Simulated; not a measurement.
The system is CrBr2.

```
Br Cr
1.0
     3.74467   -1.83106    0.00000
     3.74467    1.83106    0.00000
    -0.72685    0.00000    6.46595
Br Cr
2 1
Direct
  0.35423 0.35423 0.76677
  0.64577 0.64577 0.23323
  0.00000 0.00000 0.00000
```

The cell is a database's computed one.

```yaml
Program: an electronic-structure code
Task: relaxation of cell and atoms
Functional: PBEsol
Dispersion: D3(BJ)
Potentials_or_basis: built-in PAW
Cutoff: "420 eV (not typed: the program's choice for these potentials)"
k_mesh: 8 × 8 × 4
Occupations: fermi-dirac, width 0.05 eV
Spin: collinear spin, ferromagnetic start
Starting_moments: "[0.0, 0.0, 3.0] μB"
```

At the start: volume 29.56 Å³/atom.

Question: Where does the relaxation end?

Answer: It ends after 8 steps and the volume is 23.65 Å³/atom (-20.0 %); space group C2/m (No. 12, to 0.05 Å); moment 4.00 μB per cell.

Step by step:
```tsv
step	energy change (eV)	largest force (eV/Å)	volume (Å³)
1	0.0000	0.3851	88.67
2	-0.1248	0.1944	79.49
3	-0.1666	0.0691	71.08
4	-0.1780	0.0239	71.87
5	-0.1810	0.0692	71.04
6	-0.1822	0.0162	70.79
7	-0.1824	0.0013	70.96
8	-0.1800	0.0008	70.96
```

Final structure:
```xyz
3
Lattice="3.3705 -1.7906 0.0671 3.3705 1.7906 0.0671 -0.5383 0.0000 5.8682" Properties=species:S:1:pos:R:3 pbc="T T T"
Br    1.9241    0.0000    4.4323
Br    4.2785    0.0000    1.5701
Cr    0.0000    0.0000    0.0000
```

Caveat: the volume moved by over 15 %; the plane-wave basis is chosen anew once the cell has moved, so the energies of steps on either side of that aren't comparable; the PAW data sets come from PBE, with cores solved anew for the run's functional, which leaves a small shift of forces and pressure.

Time and hardware: the PBEsol+D3(BJ) cell relaxation behind this (3 atoms in its input) took 37 s (wall time) on 2 threads of Intel Xeon Platinum 8488C (Sapphire Rapids), with a peak memory of 0.59 GiB. Launch command: `dft run input.yaml --threads 2 --pin off --max-ram 5632MiB --backend cpu --events-out ev --progress --plain --runs-dir out`. The host was shared, and the program was a development build.
